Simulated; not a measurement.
## EuSi2Pd2: the effect of functional

The system is EuSi2Pd2.

```
Eu Pd Si
1.0
    -2.11839    2.11839    4.97638
     2.11839   -2.11839    4.97638
     2.11839    2.11839   -4.97638
Eu Pd Si
1 2 2
Direct
  0.00000 0.00000 0.00000
  0.75000 0.25000 0.50000
  0.25000 0.75000 0.50000
  0.37845 0.37845 0.00000
  0.62155 0.62155 0.00000
```

The cell is a database's computed one.

Alike in all runs:

```yaml
Program: an electronic-structure code
Task: projected density of states
Potentials_or_basis: built-in PAW
k_mesh: 9 × 9 × 9
Occupations: fermi-dirac, width 0.05 eV
Spin: collinear spin, ferromagnetic start
Starting_moments: "[7.0, 0.0, 0.0, 0.0, 0.0] μB"
```

**Question.** One run gave: pressure -7.0 GPa; moment 6.81 μB; largest force 0.20 eV/Å. Which functional did it use?
A. LDA
B. PBEsol
C. r2SCAN

**Answer.** A.

```csv
functional,cutoff,pressure (GPa),moment (μB),largest force (eV/Å)
LDA,420 eV (not typed: the program's choice for these potentials),-7.0,6.81,0.20
PBEsol,420 eV (not typed: the program's choice for these potentials),-3.8,6.81,0.07
r2SCAN,500 eV (not typed: the program's choice for these potentials),-0.5,6.92,0.01
```

Caveats: spin-orbit coupling is left out, which moves the levels of the heavy elements; without U or exact exchange the f levels are misplaced, which can close gaps and shift moments and volumes; the PAW data sets come from PBE, with cores solved anew for the run's functional, which leaves a small shift of forces and pressure; the density of states is complete only up to the lowest level of the last band computed; the magnetic or orbital state may not be the lowest (some runs).

Run times: 3 timed runs behind this (inputs of 5 atoms) took 45 to 82 s of wall time each, on 2 threads of Intel Xeon Platinum 8488C (Sapphire Rapids). Launch command: `dft run input.yaml --threads 2 --pin off --max-ram 5632MiB --backend cpu --events-out ev --progress --plain --runs-dir out`. The hosts were shared, and the program was a development build.
